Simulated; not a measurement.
Here is a calculation.

input.yaml

```yaml
crystal:
  lattice:
    - [0.0, 2.179, 2.179]
    - [2.179, 0.0, 2.179]
    - [2.179, 2.179, 0.0]
  atoms:
    - { symbol: Si, position: [0.0, 0.0, 0.0] }
    - { symbol: C, position: [0.75, 0.75, 0.75] }
hamiltonian:
  xc: blyp
  pseudopotentials: { kind: paw }
kpoints:
  mp_grid: { grid: [10, 10, 10] }
scf:
  occupations: { method: fermi_dirac, width: 0.05 }
output:
  forces: true
  stress: true
relax:
  f_tol: 0.01
  max_steps: 40
  cell: { stress_tol: 0.05 }
```

Potentials or basis: built-in PAW.

Launch:

```bash
$ dft run input.yaml --threads 2 --pin off --max-ram 5632MiB --backend cpu --events-out ev --progress --plain --runs-dir out
```

**Question.** Predict the space group after relaxing (to 0.05 Å).

**Answer.** F-43m (No. 216).

**Question.** Estimate the band gap on the k mesh.

**Answer.** 1.73 eV.

**Question.** What does it give for the relaxed volume?

**Answer.** 10.73 Å³/atom.

Final structure:
```cif
data_structure
_symmetry_space_group_name_H-M 'P 1'
_symmetry_Int_Tables_number 1
_cell_length_a 3.1196
_cell_length_b 3.1196
_cell_length_c 3.1196
_cell_angle_alpha 60.000
_cell_angle_beta 60.000
_cell_angle_gamma 60.000
_cell_volume 21.47
loop_
_atom_site_label
_atom_site_type_symbol
_atom_site_fract_x
_atom_site_fract_y
_atom_site_fract_z
_atom_site_occupancy
Si1 Si 0.00000 0.00000 0.00000 1
C1 C 0.75000 0.75000 0.75000 1
```

Caveat: the plane-wave basis is chosen anew once the cell has moved, so the energies of steps on either side of that aren't comparable; the pressure holds a Pulay correction of +0.4 GPa for the finite cutoff; the PAW data sets come from PBE, with cores solved anew for the run's functional, which leaves a small shift of forces and pressure. BLYP gives volumes clearly too large for solids.

The BLYP cell relaxation behind this (2 atoms in its input) took 6.6 s (wall time) on 2 threads of Intel Xeon at 2.7 GHz, with a peak memory of 0.31 GiB. The host was shared with other jobs. The program was a development build.
